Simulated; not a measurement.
## Could Ni3Ge exist in this structure?

Plane-wave DFT with scalar-relativistic PAW potentials. The crystal relaxes under PBE to Pm-3m with a = 3.578 Å, 11.45 Å³/atom. No spin polarisation. Whether it is the stable form of this composition wasn't checked.

```cif
data_structure
_symmetry_space_group_name_H-M 'Pm-3m'
_symmetry_Int_Tables_number 221
_cell_length_a 3.5779
_cell_length_b 3.5779
_cell_length_c 3.5779
_cell_angle_alpha 90.000
_cell_angle_beta 90.000
_cell_angle_gamma 90.000
_cell_volume 45.80
loop_
_atom_site_label
_atom_site_type_symbol
_atom_site_symmetry_multiplicity
_atom_site_Wyckoff_symbol
_atom_site_fract_x
_atom_site_fract_y
_atom_site_fract_z
_atom_site_occupancy
Ni1 Ni 3 c 0.50000 0.00000 0.50000 1
Ge1 Ge 1 a 0.00000 0.00000 0.00000 1
```

Test it against the elements, against displacements at the zone centre and against strain.

- Energy over the elements: -0.285 eV/atom (PBE, standard states in the same functional, gases uncorrected)
- Optical modes at Γ: all 9 real, 173 to 297 cm⁻¹ (PBEsol, no gap at this level, so no LO-TO term)
- Least eigenvalue of the elastic tensor: 119 GPa (PBEsol, smearing 0.15 eV on a cell relaxed with it; where the run has no gap this value hangs on mesh and smearing)

It passes all three tests. So it is a local minimum against everything tried and bound against the elements. Modes at other wave vectors, other structures and decomposition into other compounds weren't tested here. The modes and the tensor belong to cells relaxed at their own level (10.97 Å³/atom for the tensor), not to the cell shown; modes and shear constants soften as a cell grows, so the larger cell shown may fail a test that the smaller one passes.

Timing: 7 timed runs behind this took 0.92 s to 2.3 min of wall time each (median 17 s), on 1 to 4 threads of Arm Neoverse V1 (where recorded). For example: PBE cell relaxation (4 atoms), 36 s on one thread; PBEsol elastic-constant run (4 atoms), 57 s on 2 threads; PBEsol phonon run, 2.3 min on 2 threads. Each time covers all that its run computed. Some hosts were shared, so the times are rough. The program was a development build.
